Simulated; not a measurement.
NbPO5: gradients before and after relaxing the atoms

Start: an entry of the Crystallography Open Database (COD), taken as it stands.

Space group P4/n:1 (No. 85); a = 6.3873, c = 4.1037 Å.

| site | Wyckoff | site symmetry | x | y | z |
| --- | --- | --- | --- | --- | --- |
| Nb | 2c | 4.. | 0.5000 | 0.0000 | 0.7828 |
| P | 2b | -4.. | 0.5000 | 0.5000 | 0.5000 |
| O5 | 2c | 4.. | 0.5000 | 0.0000 | 0.2172 |
| O7 | 8g | 1 | 0.0237 | 0.1962 | 0.2902 |

One atom of each set is listed.

Method: Kohn–Sham DFT, PBE, plane waves and PAW, scalar-relativistic, 420 eV cutoff, Γ-centred 4×4×6 k-points, Fermi–Dirac smearing 0.02 eV.

The largest force at the start is 0.51 eV/Å. Relaxing the ions at fixed cell moves them by 0.074 Å at most (atom 14, O) and 0.056 Å rms. End positions:

Nb (0.5000, 0.0000, 0.7844)
P (0.5000, 0.5000, 0.5000)
O5 (0.5000, 0.0000, 0.2146)
O7 (0.0341, 0.1935, 0.2831)

```
site  moved (Å)                         first shell before                          first shell after  V_zz before (10²¹ V/m²)  η before
  Nb      0.007                         5 O at 1.78–1.97 Å                         5 O at 1.77–1.99 Å                     0.81      0.00
   P      0.000                              4 O at 1.53 Å                              4 O at 1.54 Å                     1.52      0.00
  O5      0.011                             1 Nb at 1.78 Å                             1 Nb at 1.77 Å                    -0.21      0.00
  O7      0.074  1 P at 1.53 Å, 1 Nb at 1.97 Å, angle 152°  1 P at 1.54 Å, 1 Nb at 1.99 Å, angle 149°                     9.81      0.04
```

(1) How do the gradients change?

## Answers

(1) 

```csv
site,V_zz after,η after,change of V_zz
Nb,-0.11,0.00,-0.92
P,1.10,0.00,-0.42
O5,-0.42,0.00,-0.21
O7,9.92,0.06,+0.11
```

The largest change of V_zz is on Nb, from 0.81 to -0.11. In per cent, |V_zz| changes by -28 on P, +1 on O (all sites that start above 0.5, bar those whose gradient vanishes or changes sign or whose main axis turns by over 40°). V_zz changes sign on Nb (same axis).

Without spin–orbit coupling (the program notes it for Nb) the gradients can shift by some per cent, and by up to a factor of two, as the program warns.

Of two timed runs behind this (inputs of 14 atoms), the shorter took 27 s of wall time and the longer 87 s, on one thread of Arm Neoverse V1. Launch command: `dft run input.yaml --threads 1 --pin off --max-ram 2560MiB --backend cpu --events-out ev --progress --plain --runs-dir out`. The hosts were shared with other jobs. The program was a development build.
